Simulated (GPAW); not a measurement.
# Ru (P6_3/mmc) in GPAW: settings compared, part 2 of 3

GPAW 26.7.0. Earlier steps stand in the parts before.

### Step 3. Relaxation of cell and atoms, M06-L

run.py

```python
from ase import Atoms
from ase.filters import FrechetCellFilter
from ase.io import write
from ase.optimize import LBFGS
from gpaw import GPAW, PW

atoms = Atoms(['Ru', 'Ru'],
              cell=[[2.7058, 0.0, 0.0],
                    [-1.3529, 2.3432915376, 0.0],
                    [0.0, 0.0, 4.2819]],
              scaled_positions=[[0.6666666667, 0.3333333333, 0.75],
                                [0.3333333333, 0.6666666667, 0.25]],
              pbc=True)

calc = GPAW(mode=PW(600),
            xc='M06-L',
            kpts={'size': (8, 8, 5), 'gamma': True},
            occupations={'name': 'fermi-dirac', 'width': 0.05},
            nbands=29,
            convergence={'density': 1e-06, 'energy': 1e-06, 'eigenstates': 1e-10},
            maxiter=150,
            txt='gpaw.txt')
atoms.calc = calc
opt = LBFGS(FrechetCellFilter(atoms), trajectory='relax.traj', logfile='-')
done = opt.run(fmax=0.02, steps=60)
calc.write('gs.gpw')
write('result.traj', atoms)
print('Converged:', done)
print('Cell:', atoms.cell.cellpar().round(4))
print('Volume:', round(atoms.get_volume(), 4))
print(atoms.get_scaled_positions().round(5))
```

Potentials or basis: GPAW PAW data sets (gpaw-data 1.2.1), pw.

On the command line:

```
$ OMP_NUM_THREADS=1 python run.py
```

gpaw.txt:

```text
__  _  _
 | _ |_)|_||  |
 |__||  | ||/\| - 26.7.0

Input parameters:
  mode=PW(ecut=600.0),
  convergence={'density': 1e-06, 'energy': 1e-06, 'eigenstates': 1e-10},
  kpts=MonkhorstPack(size=(8, 8, 5), gamma=True),
  maxiter=150,
  nbands=29,
  occupations=Occupations(name='fermi-dirac', width=0.05),
  xc=XC(name='M06-L')

Diagonalizing LCAO Hamiltonian
Converting LCAO to pw mode

          Ru

        Ru

Atoms  # Å, Bohr magnetons
|   | symbol |         x |        y |        z |    initial magnetic moments |
|---|--------|-----------|----------|----------|-----------------------------|
| 0 |     Ru |  1.352900 | 0.781097 | 3.211425 | ( 0.0000,  0.0000,  0.0000) |
| 1 |     Ru | -0.000000 | 1.562194 | 1.070475 | ( 0.0000,  0.0000,  0.0000) |

Unit cell  # Å
| periodic |         x |        y |        z |  lengths |     angles |
|----------|-----------|----------|----------|----------|------------|
|      yes |  2.705800 | 0.000000 | 0.000000 | 2.705800 |  90.000000 |
|      yes | -1.352900 | 2.343292 | 0.000000 | 2.705800 |  90.000000 |
|      yes |  0.000000 | 0.000000 | 4.281900 | 4.281900 | 120.000000 |

Number of symmetries: 12
Symmetry operations  # r_c * U_cc + t_c -> r_c
|    | kind |            matrix            |
|----|------|------------------------------|
|  0 |  σ   |  1, 1, 0,  0,-1, 0,  0, 0, 1 |
|  1 |  S6  |  1, 1, 0, -1, 0, 0,  0, 0,-1 |
|  2 |  E   |  1, 0, 0,  0, 1, 0,  0, 0, 1 |
|  3 |  C2  |  1, 0, 0, -1,-1, 0,  0, 0,-1 |
|  4 |  C2  |  0, 1, 0,  1, 0, 0,  0, 0,-1 |
|  5 |  C3  |  0, 1, 0, -1,-1, 0,  0, 0, 1 |
|  6 |  S6  |  0,-1, 0,  1, 1, 0,  0, 0,-1 |
|  7 |  σ   |  0,-1, 0, -1, 0, 0,  0, 0, 1 |
|  8 |  σ   | -1, 0, 0,  1, 1, 0,  0, 0, 1 |
[... 181 lines left out ...]
No gap
No difference between direct/indirect transitions

Stress tensor  # eV/Ang^3
|         x |         y |        z |
|-----------|-----------|----------|
|  0.054452 | -0.000000 | 0.000000 |
| -0.000000 |  0.054452 | 0.000000 |
|  0.000000 |  0.000000 | 0.049407 |

Forces  # eV/Ang
|        x |       y |        z |
|----------|---------|----------|
| -0.00000 | 0.00000 | -0.00085 |  # Ru   0
|  0.00000 | 0.00000 |  0.00085 |  # Ru   1
[... 7 lines left out ...]
Atoms  # Å, Bohr magnetons
|   | symbol |         x |        y |        z |    initial magnetic moments |
|---|--------|-----------|----------|----------|-----------------------------|
| 0 |     Ru |  1.345776 | 0.776984 | 3.196065 | ( 0.0000,  0.0000,  0.0000) |
| 1 |     Ru | -0.000000 | 1.553968 | 1.065371 | ( 0.0000,  0.0000,  0.0000) |

Unit cell  # Å
| periodic |         x |         y |         z |  lengths |     angles |
|----------|-----------|-----------|-----------|----------|------------|
|      yes |  2.691552 |  0.000000 | -0.000000 | 2.691552 |  90.000000 |
|      yes | -1.345776 |  2.330952 | -0.000000 | 2.691552 |  90.000000 |
|      yes |  0.000000 | -0.000000 |  4.261436 | 4.261436 | 120.000000 |

Number of symmetries: 12
Symmetry operations  # r_c * U_cc + t_c -> r_c
|    | kind |            matrix            |
|----|------|------------------------------|
|  0 |  σ   |  1, 1, 0,  0,-1, 0,  0, 0, 1 |
|  1 |  S6  |  1, 1, 0, -1, 0, 0,  0, 0,-1 |
|  2 |  E   |  1, 0, 0,  0, 1, 0,  0, 0, 1 |
|  3 |  C2  |  1, 0, 0, -1,-1, 0,  0, 0,-1 |
|  4 |  C2  |  0, 1, 0,  1, 0, 0,  0, 0,-1 |
|  5 |  C3  |  0, 1, 0, -1,-1, 0,  0, 0, 1 |
|  6 |  S6  |  0,-1, 0,  1, 1, 0,  0, 0,-1 |
|  7 |  σ   |  0,-1, 0, -1, 0, 0,  0, 0, 1 |
|  8 |  σ   | -1, 0, 0,  1, 1, 0,  0, 0, 1 |
[... 176 lines left out ...]
No gap
No difference between direct/indirect transitions

Stress tensor  # eV/Ang^3
|        x |         y |         z |
|----------|-----------|-----------|
| 0.026626 |  0.000000 |  0.000000 |
| 0.000000 |  0.026626 | -0.000000 |
| 0.000000 | -0.000000 |  0.021059 |

Forces  # eV/Ang
|       x |        y |        z |
|---------|----------|----------|
| 0.00000 |  0.00000 | -0.00040 |  # Ru   0
| 0.00000 | -0.00000 |  0.00040 |  # Ru   1

Interpolating wave functions to new cell

          Ru

        Ru

Atoms  # Å, Bohr magnetons
|   | symbol |         x |        y |        z |    initial magnetic moments |
|---|--------|-----------|----------|----------|-----------------------------|
| 0 |     Ru |  1.339394 | 0.773300 | 3.184056 | ( 0.0000,  0.0000,  0.0000) |
| 1 |     Ru | -0.000000 | 1.546599 | 1.061382 | ( 0.0000,  0.0000,  0.0000) |

Unit cell  # Å
| periodic |         x |         y |        z |  lengths |     angles |
|----------|-----------|-----------|----------|----------|------------|
|      yes |  2.678788 | -0.000000 | 0.000000 | 2.678788 |  90.000000 |
|      yes | -1.339394 |  2.319899 | 0.000000 | 2.678788 |  90.000000 |
|      yes | -0.000000 |  0.000000 | 4.245438 | 4.245438 | 120.000000 |

Number of symmetries: 12
Symmetry operations  # r_c * U_cc + t_c -> r_c
|    | kind |            matrix            |
|----|------|------------------------------|
|  0 |  σ   |  1, 1, 0,  0,-1, 0,  0, 0, 1 |
|  1 |  S6  |  1, 1, 0, -1, 0, 0,  0, 0,-1 |
|  2 |  E   |  1, 0, 0,  0, 1, 0,  0, 0, 1 |
|  3 |  C2  |  1, 0, 0, -1,-1, 0,  0, 0,-1 |
|  4 |  C2  |  0, 1, 0,  1, 0, 0,  0, 0,-1 |
|  5 |  C3  |  0, 1, 0, -1,-1, 0,  0, 0, 1 |
|  6 |  S6  |  0,-1, 0,  1, 1, 0,  0, 0,-1 |
|  7 |  σ   |  0,-1, 0, -1, 0, 0,  0, 0, 1 |
|  8 |  σ   | -1, 0, 0,  1, 1, 0,  0, 0, 1 |
[... 179 lines left out ...]
No gap
No difference between direct/indirect transitions

Stress tensor  # eV/Ang^3
|         x |         y |         z |
|-----------|-----------|-----------|
| -0.000114 |  0.000000 |  0.000000 |
|  0.000000 | -0.000114 |  0.000000 |
|  0.000000 |  0.000000 | -0.004167 |

Forces  # eV/Ang
|        x |       y |        z |
|----------|---------|----------|
| -0.00000 | 0.00000 |  0.00068 |  # Ru   0
|  0.00000 | 0.00000 | -0.00068 |  # Ru   1
[... 7 lines left out ...]
Atoms  # Å, Bohr magnetons
|   | symbol |         x |        y |        z |    initial magnetic moments |
|---|--------|-----------|----------|----------|-----------------------------|
| 0 |     Ru |  1.339528 | 0.773377 | 3.185479 | ( 0.0000,  0.0000,  0.0000) |
| 1 |     Ru | -0.000000 | 1.546754 | 1.061844 | ( 0.0000,  0.0000,  0.0000) |

Unit cell  # Å
| periodic |         x |        y |         z |  lengths |     angles |
|----------|-----------|----------|-----------|----------|------------|
|      yes |  2.679057 | 0.000000 | -0.000000 | 2.679057 |  90.000000 |
|      yes | -1.339528 | 2.320131 | -0.000000 | 2.679057 |  90.000000 |
|      yes |  0.000000 | 0.000000 |  4.247324 | 4.247324 | 120.000000 |

Number of symmetries: 12
Symmetry operations  # r_c * U_cc + t_c -> r_c
|    | kind |            matrix            |
|----|------|------------------------------|
|  0 |  σ   |  1, 1, 0,  0,-1, 0,  0, 0, 1 |
|  1 |  S6  |  1, 1, 0, -1, 0, 0,  0, 0,-1 |
|  2 |  E   |  1, 0, 0,  0, 1, 0,  0, 0, 1 |
|  3 |  C2  |  1, 0, 0, -1,-1, 0,  0, 0,-1 |
|  4 |  C2  |  0, 1, 0,  1, 0, 0,  0, 0,-1 |
|  5 |  C3  |  0, 1, 0, -1,-1, 0,  0, 0, 1 |
|  6 |  S6  |  0,-1, 0,  1, 1, 0,  0, 0,-1 |
|  7 |  σ   |  0,-1, 0, -1, 0, 0,  0, 0, 1 |
|  8 |  σ   | -1, 0, 0,  1, 1, 0,  0, 0, 1 |
[... 176 lines left out ...]
No gap
No difference between direct/indirect transitions

Stress tensor  # eV/Ang^3
|        x |         y |         z |
|----------|-----------|-----------|
| 0.000818 |  0.000000 |  0.000000 |
| 0.000000 |  0.000818 | -0.000000 |
| 0.000000 | -0.000000 | -0.001974 |

Forces  # eV/Ang
|        x |       y |        z |
|----------|---------|----------|
| -0.00000 | 0.00000 |  0.00039 |  # Ru   0
|  0.00000 | 0.00000 | -0.00039 |  # Ru   1
[... 7 lines left out ...]
Atoms  # Å, Bohr magnetons
|   | symbol |         x |        y |        z |    initial magnetic moments |
|---|--------|-----------|----------|----------|-----------------------------|
| 0 |     Ru |  1.339376 | 0.773289 | 3.186836 | ( 0.0000,  0.0000,  0.0000) |
| 1 |     Ru | -0.000000 | 1.546579 | 1.062281 | ( 0.0000,  0.0000,  0.0000) |

Unit cell  # Å
| periodic |         x |        y |        z |  lengths |     angles |
|----------|-----------|----------|----------|----------|------------|
|      yes |  2.678753 | 0.000000 | 0.000000 | 2.678753 |  90.000000 |
|      yes | -1.339376 | 2.319868 | 0.000000 | 2.678753 |  90.000000 |
|      yes | -0.000000 | 0.000000 | 4.249117 | 4.249117 | 120.000000 |

Number of symmetries: 12
Symmetry operations  # r_c * U_cc + t_c -> r_c
|    | kind |            matrix            |
|----|------|------------------------------|
|  0 |  σ   |  1, 1, 0,  0,-1, 0,  0, 0, 1 |
|  1 |  S6  |  1, 1, 0, -1, 0, 0,  0, 0,-1 |
|  2 |  E   |  1, 0, 0,  0, 1, 0,  0, 0, 1 |
|  3 |  C2  |  1, 0, 0, -1,-1, 0,  0, 0,-1 |
|  4 |  C2  |  0, 1, 0,  1, 0, 0,  0, 0,-1 |
|  5 |  C3  |  0, 1, 0, -1,-1, 0,  0, 0, 1 |
|  6 |  S6  |  0,-1, 0,  1, 1, 0,  0, 0,-1 |
|  7 |  σ   |  0,-1, 0, -1, 0, 0,  0, 0, 1 |
|  8 |  σ   | -1, 0, 0,  1, 1, 0,  0, 0, 1 |
[... 178 lines left out ...]
No gap
No difference between direct/indirect transitions

Stress tensor  # eV/Ang^3
|         x |         y |         z |
|-----------|-----------|-----------|
|  0.000625 | -0.000000 |  0.000000 |
| -0.000000 |  0.000625 |  0.000000 |
|  0.000000 |  0.000000 | -0.000320 |

Forces  # eV/Ang
|       x |        y |        z |
|---------|----------|----------|
| 0.00000 |  0.00000 | -0.00063 |  # Ru   0
| 0.00000 | -0.00000 |  0.00063 |  # Ru   1

# Writing to gs.gpw (mode='')
```

It took 6.8 min on 1 thread of Intel Xeon Platinum 8488C (Sapphire Rapids), shared host; peak memory 0.68 GiB.

Results:

```
Free energy                            : -34.8187 eV
Relaxed volume                         : 13.20 Å³/atom
Relaxed cell                           : a = 2.679 Å, b = 2.679 Å, c = 4.249 Å, α = 90.00°, β = 90.00°, γ = 120.00°
Space group after relaxing (to 0.05 Å) : P6_3/mmc (No. 194)
Energy gained by relaxing              : 8.8 meV/atom
Ionic steps                            : 5
Pressure after relaxing                : 0.0 GPa
Band gap on the k mesh                 : none (metal or under the smearing width)
```

Step by step:
| step | energy change (eV) | largest force (eV/Å) | pressure (GPa) | volume (Å³) |
| --- | --- | --- | --- | --- |
| 1 | 0.0000 | 0.0008 | -8.45 | 27.15 |
| 2 | -0.0145 | 0.0004 | -3.97 | 26.74 |
| 3 | -0.0175 | 0.0007 | 0.23 | 26.38 |
| 4 | -0.0176 | 0.0004 | 0.02 | 26.40 |
| 5 | -0.0176 | 0.0006 | -0.05 | 26.41 |

Final structure:
```yaml
crystal:
  lattice:
    - [2.67875, 0.00000, 0.00000]
    - [-1.33938, 2.31987, 0.00000]
    - [0.00000, 0.00000, 4.24912]
  atoms:
    - { symbol: Ru, position: [0.66667, 0.33333, 0.75000] }
    - { symbol: Ru, position: [0.33333, 0.66667, 0.25000] }
```

Levels at points of the mesh, in eV from the Fermi level:
```tsv
k point	band 12	band 13	band 14	band 15	band 16	band 17	band 18	band 19	band 20	band 21
(0.00, 0.00, 0.00)	-2.72	-2.51	-1.98	-1.98	-1.42	-1.42	1.19	1.19	1.26	11.09
(0.50, 0.50, 0.00)	-3.14	-2.16	-1.84	-1.55	1.52	1.95	1.98	4.28	6.58	11.76
```

Caveat: the real-space grid changes only in steps as the cell moves; the PAW data sets were made with another functional, which shifts forces and pressure a little.

### Step 4. Relaxation of cell and atoms, PBEint

run.py

```python
from ase.filters import FrechetCellFilter
from ase.io import write
from ase.optimize import BFGS
from ase.spacegroup import crystal
from gpaw import GPAW, PW, setup_paths

setup_paths.insert(0, '.')

# Ru 2c
atoms = crystal(['Ru'],
                basis=[[0.6666666667, 0.3333333333, 0.75]],
                spacegroup=194, setting=1,  # P6_3/mmc
                cellpar=[2.7058, 2.7058, 4.2819, 90.0, 90.0, 120.0],
                primitive_cell=True)

calc = GPAW(mode=PW(600),
            xc='GGA_X_PBEINT+GGA_C_PBEINT',
            kpts={'size': (8, 8, 5), 'gamma': True},
            occupations={'name': 'fermi-dirac', 'width': 0.05},
            nbands=29,
            convergence={'density': 1e-06, 'energy': 1e-06, 'eigenstates': 1e-10},
            maxiter=150,
            txt='gpaw.txt')
atoms.calc = calc
opt = BFGS(FrechetCellFilter(atoms), trajectory='relax.traj', logfile='-')
done = opt.run(fmax=0.05, steps=60)
calc.write('gs.gpw')
write('result.traj', atoms)
print('Converged:', done)
print('Cell:', atoms.cell.cellpar().round(4))
print('Volume:', round(atoms.get_volume(), 4))
print(atoms.get_scaled_positions().round(5))
```

Potentials or basis: PAW data sets generated in the run's folder for this functional, pw.

On the command line:

```
$ gpaw-setup -f GGA_X_PBEINT+GGA_C_PBEINT Ru
$ OMP_NUM_THREADS=1 python run.py
```

gpaw.txt:

```text
__  _  _
 | _ |_)|_||  |
 |__||  | ||/\| - 26.7.0

Input parameters:
  mode=PW(ecut=600.0),
  convergence={'density': 1e-06, 'energy': 1e-06, 'eigenstates': 1e-10},
  kpts=MonkhorstPack(size=(8, 8, 5), gamma=True),
  maxiter=150,
  nbands=29,
  occupations=Occupations(name='fermi-dirac', width=0.05),
  xc=XC(name='GGA_X_PBEINT+GGA_C_PBEINT')

Diagonalizing LCAO Hamiltonian
Converting LCAO to pw mode

          Ru

        Ru

Atoms  # Å, Bohr magnetons
|   | symbol |         x |        y |        z |    initial magnetic moments |
|---|--------|-----------|----------|----------|-----------------------------|
| 0 |     Ru |  1.352900 | 0.781097 | 3.211425 | ( 0.0000,  0.0000,  0.0000) |
| 1 |     Ru | -0.000000 | 1.562194 | 1.070475 | ( 0.0000,  0.0000,  0.0000) |

Unit cell  # Å
| periodic |         x |        y |        z |  lengths |     angles |
|----------|-----------|----------|----------|----------|------------|
|      yes |  2.705800 | 0.000000 | 0.000000 | 2.705800 |  90.000000 |
|      yes | -1.352900 | 2.343292 | 0.000000 | 2.705800 |  90.000000 |
|      yes |  0.000000 | 0.000000 | 4.281900 | 4.281900 | 120.000000 |

Number of symmetries: 12
Symmetry operations  # r_c * U_cc + t_c -> r_c
|    | kind |            matrix            |
|----|------|------------------------------|
|  0 |  σ   |  1, 1, 0,  0,-1, 0,  0, 0, 1 |
|  1 |  S6  |  1, 1, 0, -1, 0, 0,  0, 0,-1 |
[... 216 lines left out ...]
|  2 |  E   |  1, 0, 0,  0, 1, 0,  0, 0, 1 |
|  3 |  C2  |  1, 0, 0, -1,-1, 0,  0, 0,-1 |
|  4 |  C2  |  0, 1, 0,  1, 0, 0,  0, 0,-1 |
|  5 |  C3  |  0, 1, 0, -1,-1, 0,  0, 0, 1 |
|  6 |  S6  |  0,-1, 0,  1, 1, 0,  0, 0,-1 |
|  7 |  σ   |  0,-1, 0, -1, 0, 0,  0, 0, 1 |
|  8 |  σ   | -1, 0, 0,  1, 1, 0,  0, 0, 1 |
[... 176 lines left out ...]
Forces  # eV/Ang
|        x |        y |        z |
|----------|----------|----------|
| -0.00000 | -0.00000 | -0.00002 |  # Ru   0
| -0.00000 |  0.00000 |  0.00002 |  # Ru   1

Interpolating wave functions to new cell

          Ru

        Ru

Atoms  # Å, Bohr magnetons
|   | symbol |         x |        y |        z |    initial magnetic moments |
|---|--------|-----------|----------|----------|-----------------------------|
| 0 |     Ru |  1.345934 | 0.777076 | 3.191688 | ( 0.0000,  0.0000,  0.0000) |
| 1 |     Ru | -0.000000 | 1.554151 | 1.063897 | ( 0.0000,  0.0000,  0.0000) |

Unit cell  # Å
| periodic |         x |         y |         z |  lengths |     angles |
|----------|-----------|-----------|-----------|----------|------------|
|      yes |  2.691869 | -0.000000 |  0.000000 | 2.691869 |  90.000000 |
|      yes | -1.345934 |  2.331227 | -0.000000 | 2.691869 |  90.000000 |
|      yes |  0.000000 | -0.000000 |  4.255584 | 4.255584 | 120.000000 |

Number of symmetries: 12
Symmetry operations  # r_c * U_cc + t_c -> r_c
|    | kind |            matrix            |
|----|------|------------------------------|
|  0 |  σ   |  1, 1, 0,  0,-1, 0,  0, 0, 1 |
|  1 |  S6  |  1, 1, 0, -1, 0, 0,  0, 0,-1 |
|  2 |  E   |  1, 0, 0,  0, 1, 0,  0, 0, 1 |
|  3 |  C2  |  1, 0, 0, -1,-1, 0,  0, 0,-1 |
|  4 |  C2  |  0, 1, 0,  1, 0, 0,  0, 0,-1 |
|  5 |  C3  |  0, 1, 0, -1,-1, 0,  0, 0, 1 |
|  6 |  S6  |  0,-1, 0,  1, 1, 0,  0, 0,-1 |
|  7 |  σ   |  0,-1, 0, -1, 0, 0,  0, 0, 1 |
|  8 |  σ   | -1, 0, 0,  1, 1, 0,  0, 0, 1 |
[... 166 lines left out ...]
No gap
No difference between direct/indirect transitions

Stress tensor  # eV/Ang^3
|         x |         y |         z |
|-----------|-----------|-----------|
| -0.000550 |  0.000000 |  0.000000 |
|  0.000000 | -0.000550 | -0.000000 |
|  0.000000 | -0.000000 |  0.000019 |

Forces  # eV/Ang
|        x |        y |        z |
|----------|----------|----------|
| -0.00000 | -0.00000 | -0.00002 |  # Ru   0
|  0.00000 |  0.00000 |  0.00002 |  # Ru   1

# Writing to gs.gpw (mode='')
```

stdout:

```text
Step          Energy          fmax
BFGS:    0      -20.233013        0.500993
BFGS:    1      -20.238679        0.211990
BFGS:    2      -20.239586        0.007339
Converged: True
Cell: [  2.6919   2.6919   4.2556  90.      90.     120.    ]
Volume: 26.7053
[[0.66667 0.33333 0.75   ]
 [0.33333 0.66667 0.25   ]]
```

It took 42 s on 1 thread of Intel Xeon Platinum 8488C (Sapphire Rapids), shared host; peak memory 0.19 GiB.

What came out:

| Quantity | Value |
| --- | --- |
| Free energy | -20.2396 eV |
| Relaxed volume | 13.35 Å³/atom |
| Relaxed cell | a = 2.692 Å, b = 2.692 Å, c = 4.256 Å, α = 90.00°, β = 90.00°, γ = 120.00° |
| Space group after relaxing (to 0.05 Å) | P6_3/mmc (No. 194) |
| Energy gained by relaxing | 3.3 meV/atom |
| Ionic steps | 3 |
| Pressure after relaxing | 0.1 GPa |
| Band gap on the k mesh | none (metal or under the smearing width) |

Stress tensor (GPa, compression positive):
```
0.09 0.00 0.00
0.00 0.09 0.00
0.00 0.00 0.00
```

Step by step:
```
step  energy change (eV)  largest force (eV/Å)  pressure (GPa)  volume (Å³)
   1              0.0000                0.0000           -5.32        27.15
   2             -0.0057                0.0000           -2.22        26.89
   3             -0.0066                0.0000            0.06        26.71
```

Final structure:
```cif
data_structure
_symmetry_space_group_name_H-M 'P 1'
_symmetry_Int_Tables_number 1
_cell_length_a 2.6919
_cell_length_b 2.6919
_cell_length_c 4.2556
_cell_angle_alpha 90.000
_cell_angle_beta 90.000
_cell_angle_gamma 120.000
_cell_volume 26.71
loop_
_atom_site_label
_atom_site_type_symbol
_atom_site_fract_x
_atom_site_fract_y
_atom_site_fract_z
_atom_site_occupancy
Ru1 Ru 0.66667 0.33333 0.75000 1
Ru2 Ru 0.33333 0.66667 0.25000 1
```

Levels at points of the mesh, in eV from the Fermi level:
| k point | band 12 | band 13 | band 14 | band 15 | band 16 | band 17 | band 18 | band 19 | band 20 | band 21 |
| --- | --- | --- | --- | --- | --- | --- | --- | --- | --- | --- |
| (0.00, 0.00, 0.00) | -2.63 | -2.45 | -1.93 | -1.93 | -1.41 | -1.41 | 1.23 | 1.23 | 1.29 | 10.52 |
| (0.50, 0.50, 0.00) | -3.07 | -2.10 | -1.83 | -1.53 | 1.49 | 1.92 | 1.99 | 4.16 | 6.25 | 11.28 |

Caveat: the real-space grid changes only in steps as the cell moves.

(Continued in part 3 of 3.)
